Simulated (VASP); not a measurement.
## TePt: single point with PBE

The system is TePt.

```
CELL_PARAMETERS angstrom
1.98157 1.14406 6.66103
-1.98157 1.14406 6.66103
0.00000 -2.28812 6.66103
ATOMIC_POSITIONS crystal
Pt 0.12967 0.12967 0.12967
Pt 0.87033 0.87033 0.87033
Te 0.40200 0.40200 0.40200
Te 0.59800 0.59800 0.59800
```

* Program: VASP 6.6.1
* Task: single point
* Functional: PBE
* Potentials or basis: VASP PAW PBE potentials, release 64 (Pt, Te)
* Cutoff: 520 eV
* k mesh: 8 × 8 × 8
* Occupations: fermi-dirac, width 0.05 eV
* Spin: no spin polarisation

```yaml
Pressure: 4.7 GPa
Largest_force: 0.357 eV/Å
Band_gap_on_the_k_mesh: none (metal or under the smearing width)
```

Forces in eV/Å, atoms in the order of the input:
```
Pt   0.000  0.000  0.117
Pt   0.000  0.000 -0.117
Te   0.000  0.000 -0.357
Te   0.000  0.000  0.357
```

Stress tensor (GPa, compression positive):
```
5.06 0.00 0.00
0.00 5.06 0.00
0.00 0.00 3.93
```

Levels at points of the mesh, in eV from the Fermi level:
```csv
k point,band 14,band 15,band 16,band 17,band 18,band 19
"(0.00, 0.00, 0.00)",0.68,0.68,0.85,1.28,2.85,2.85
"(0.50, 0.00, 0.00)",-2.00,-1.89,-1.05,0.31,1.34,1.99
"(0.50, 0.50, 0.00)",-1.85,-1.74,-1.33,-1.17,2.52,3.81
"(0.50, 0.50, 0.50)",-1.63,1.24,1.24,1.95,1.95,3.51
```

It took 4.8 min on 1 thread of Intel(R) Xeon(R) 6975P-C (Granite Rapids), on a shared host, peak memory 0.42 GiB.

Spin-orbit coupling is left out, which matters for the levels of Pt, Te.
